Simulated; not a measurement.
LaAg:

```xyz
2
Lattice="3.8080 0.0000 0.0000 0.0000 3.8080 0.0000 0.0000 0.0000 3.8183" Properties=species:S:1:pos:R:3 pbc="T T T"
La    1.9040    1.9040    1.9091
Ag    0.0000    0.0000    0.0000
```

The cell comes from a database or a generator and needn't be the stable form of this composition.

| Quantity | Value |
| --- | --- |
| Program | unnamed code |
| Task | single point |
| Functional | PBE |
| Potentials or basis | built-in PAW |
| Cutoff | 420 eV (not typed: the program's choice for these potentials) |
| k mesh | 7 × 7 × 7 |
| Occupations | fermi-dirac, width 0.05 eV |
| Spin | no spin polarisation |

On this cell: pressure 0.8 GPa; largest force under 0.003 eV/Å; band gap on the k mesh none (metal or under the smearing width).

The same run follows on a disturbed copy (atoms moved at random, drawn with an rms of 0.05 Å):

```
La Ag
1.0
     3.80799    0.00000    0.00000
     0.00000    3.80799    0.00000
     0.00000    0.00000    3.81828
La Ag
1 1
Direct
  0.49622 0.49665 0.50927
  0.98186 0.00362 0.99339
```

**Question.** What changes?

**Answer.** The energy (extrapolated to zero smearing) moves by +3.9 meV/atom; pressure 0.9 GPa; largest force 0.182 eV/Å; band gap on the k mesh none (metal or under the smearing width).

Forces in eV/Å, atoms in the order of the input:
```
La  -0.116  0.056 -0.128
Ag   0.116 -0.056  0.128
```

Stress tensor (GPa, compression positive):
```
 0.85 -0.03  0.07
-0.03  0.87 -0.04
 0.07 -0.04  0.87
```

Cost: of two timed runs behind this (PBE single point; inputs of 2 atoms), the shorter took 2.9 s of wall time and the longer 15 s, on 2 threads of Intel Xeon at 2.7 GHz. Launch command: `dft run input.yaml --threads 2 --pin off --max-ram 5120MiB --backend cpu --events-out ev --progress --plain --runs-dir out`. The hosts were shared with other jobs. The program was a development build.
